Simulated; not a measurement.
CdSe with an Se vacancy, one structure, two calculations

Cell: a supercell of CdSe (wurtzite type, P6_3mc) built from an entry of the Crystallography Open Database (COD), with the ions relaxed around the defect (PBE).

```cif
data_Cd16Se15
_symmetry_space_group_name_H-M 'P3m1'
_symmetry_Int_Tables_number 156
_cell_length_a 8.6000
_cell_length_b 8.6000
_cell_length_c 14.0400
_cell_angle_alpha 90.000
_cell_angle_beta 90.000
_cell_angle_gamma 120.000
loop_
_atom_site_label
_atom_site_type_symbol
_atom_site_symmetry_multiplicity
_atom_site_Wyckoff_symbol
_atom_site_fract_x
_atom_site_fract_y
_atom_site_fract_z
Cd1 Cd 1 a 0.0000 0.0000 0.9630
Cd2 Cd 1 a 0.0000 0.0000 0.5081
Cd3 Cd 3 d 0.9895 0.4947 0.9969
Cd4 Cd 3 d 0.0062 0.5031 0.5055
Cd9 Cd 3 d 0.1940 0.8060 0.2592
Cd10 Cd 3 d 0.1677 0.8323 0.7534
Cd15 Cd 1 c 0.6667 0.3333 0.2725
Cd16 Cd 1 c 0.6667 0.3333 0.7406
Se17 Se 1 a 0.0000 0.0000 0.6942
Se18 Se 3 d 0.9843 0.4922 0.1861
Se19 Se 3 d 0.0042 0.5021 0.6912
Se24 Se 3 d 0.1647 0.8353 0.4391
Se25 Se 3 d 0.1702 0.8298 0.9436
Se30 Se 1 c 0.6667 0.3333 0.4538
Se31 Se 1 c 0.6667 0.3333 0.9304
```

One atom of each set is listed.

First run. Computed with an electronic-structure code: DFT, PBE, plane waves and PAW, scalar-relativistic, 420 eV cutoff, Γ-centred 3×3×2 k-points, Fermi–Dirac smearing 0.01 eV, cell charge +2.

```
site  V_zz (10²¹ V/m²)     η
 Cd1              24.4  0.00
 Cd2             -3.04  0.00
 Cd3              3.77  0.84
 Cd4             -1.60  0.10
 Cd9              24.6  0.02
Cd10              2.11  0.43
Cd15             -7.68  0.00
Cd16              4.50  0.00
Se17              4.35  0.00
Se18             -6.85  0.52
Se19              1.12  0.24
Se24              7.46  0.41
Se25              4.69  0.48
Se31             -1.50  0.00
```

Second run. The same atoms and settings, except that the functional is r2SCAN and the cutoff is 500 eV.

Q: What does the second run give?

A: 

```tsv
site	V_zz	η	change of V_zz
Cd1	25.9	0.00	+1.49
Cd2	-3.29	0.00	-0.25
Cd3	4.11	0.84	+0.34
Cd4	-1.78	0.13	-0.18
Cd9	25.9	0.03	+1.29
Cd10	2.33	0.41	+0.22
Cd15	-8.32	0.00	-0.64
Cd16	4.80	0.00	+0.30
Se17	4.20	0.00	-0.15
Se18	-7.15	0.39	-0.30
Se19	1.16	0.06	+0.04
Se24	7.42	0.42	-0.04
Se25	4.62	0.36	-0.07
Se31	-1.57	0.00	-0.07
```

The largest change of V_zz is on Cd1, from 24.4 to 25.9. In per cent, |V_zz| changes by +5 to +11 on Cd, -3 to +5 on Se (all sites that start above 0.5). Where |V_zz| stays above 0.1, η moves most on Se19, from 0.24 to 0.06. The table leaves out 1 of the 15 sites, with |V_zz| up to 3.61; their tensors move by 0.11 at most along any direction. The statements above cover all sites.

The defect repeats with the cell of 31 atoms, so it feels its images: sites between two images don't show the values beside a lone defect, and zeros or small values of η there can come from the images' arrangement. Cd and Se carry a gradient in the pure host already, so the values there aren't the defect's effect alone. A uniform background compensates the cell's charge. Without spin–orbit coupling (the program notes it for Cd) the gradients can shift by some per cent, and by up to a factor of two as the program warns.

Of two timed runs behind this (inputs of 31 atoms), the shorter took 2.9 min of wall time and the longer 7 min, on 4 threads of Arm Neoverse V1 or Arm Neoverse V2. Launch command: `dft run input.yaml --threads 4 --pin off --max-ram 8192MiB --backend cpu --events-out ev --progress --plain --runs-dir out`. The machines were shared with other jobs. The program was a development build.
